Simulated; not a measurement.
## VO2: single point with PBE

VO2:

```xyz
3
Lattice="2.5121 -1.5336 0.0000 2.5121 1.5336 0.0000 -1.5529 0.0000 4.8032" Properties=species:S:1:pos:R:3 pbc="T T T"
V     0.0000    0.0000    0.0000
O     0.0740    0.0000    3.8374
O     3.3972    0.0000    0.9658
```

The cell comes from a database or a generator and needn't be the stable form of this composition.

```
Program             : unnamed code
Task                : single point
Functional          : PBE
Potentials or basis : built-in PAW
Cutoff              : 420 eV (not typed: the program's choice for these potentials)
k mesh              : 10 × 10 × 6
Occupations         : gaussian, width 0.012 eV
Spin                : collinear spin, ferromagnetic start
Starting moments    : [2.0, 0.0, 0.0] μB
```

```yaml
Pressure: -7.3 GPa
Largest_force: 0.515 eV/Å
Band_gap_on_the_k_mesh: none (metal or under the smearing width)
Net_moment: 1.00 μB per cell
Absolute_moment: 1.19 μB per cell
Site_moments: V +0.82; O -0.04 μB
```

Forces on the atoms (eV/Å):
```
V    0.000  0.000  0.000
O    0.160  0.000  0.490
O   -0.160  0.000 -0.490
```

Stress tensor (GPa, compression positive):
```
 -8.01   0.00  -1.27
  0.00 -10.59   0.00
 -1.27   0.00  -3.17
```

Levels at points of the mesh, in eV from the Fermi level:
Spin up:
```csv
k point,band 9,band 10,band 11,band 12,band 13,band 14,band 15,band 16,band 17,band 18
"(0.00, 0.00, 0.00)",-5.76,-2.17,-2.08,-1.98,-0.66,-0.51,1.10,3.54,3.83,5.87
"(0.00, 0.00, -0.50)",-5.45,-3.02,-2.21,-2.12,-0.66,-0.50,1.12,3.56,3.87,7.73
"(0.00, -0.50, 0.00)",-4.77,-4.09,-3.15,-2.71,-0.22,0.19,0.54,2.89,3.72,10.54
"(0.00, -0.50, -0.50)",-4.96,-3.62,-3.23,-2.48,-0.28,0.10,0.52,2.97,3.77,9.92
"(-0.50, -0.50, 0.00)",-4.63,-3.74,-3.61,-2.60,-0.61,0.29,0.61,3.36,3.47,9.67
"(-0.50, -0.50, -0.50)",-4.42,-4.14,-3.53,-2.83,-0.44,0.28,0.62,3.21,3.42,10.33
```
Spin down:
```csv
k point,band 9,band 10,band 11,band 12,band 13,band 14,band 15,band 16
"(0.00, 0.00, 0.00)",-5.54,-2.25,-2.15,-2.04,0.36,0.70,2.32,3.88
"(0.00, 0.00, -0.50)",-5.20,-3.08,-2.29,-2.18,0.37,0.72,2.27,3.89
"(0.00, -0.50, 0.00)",-4.74,-3.93,-3.19,-2.77,0.91,1.33,1.74,3.33
"(0.00, -0.50, -0.50)",-4.78,-3.45,-3.26,-2.54,0.72,1.33,1.76,3.39
"(-0.50, -0.50, 0.00)",-4.60,-3.64,-3.54,-2.64,0.91,1.17,1.50,3.88
"(-0.50, -0.50, -0.50)",-4.43,-3.94,-3.56,-2.87,1.04,1.17,1.53,3.80
```

Wall time 19 s on 2 threads of Intel(R) Xeon(R) Processor @ 2.50GHz (Skylake/Cascade Lake), with other jobs on the host, peak memory 0.48 GiB.

Caveat: the pressure holds a Pulay correction of +0.7 GPa for the finite cutoff; semilocal functionals often make such compounds metallic where correlation or magnetic order opens a gap, which also shifts bond lengths. With open d or f shells a metallic result of PBE can be an artefact of self-interaction; +U or a hybrid may open a gap.
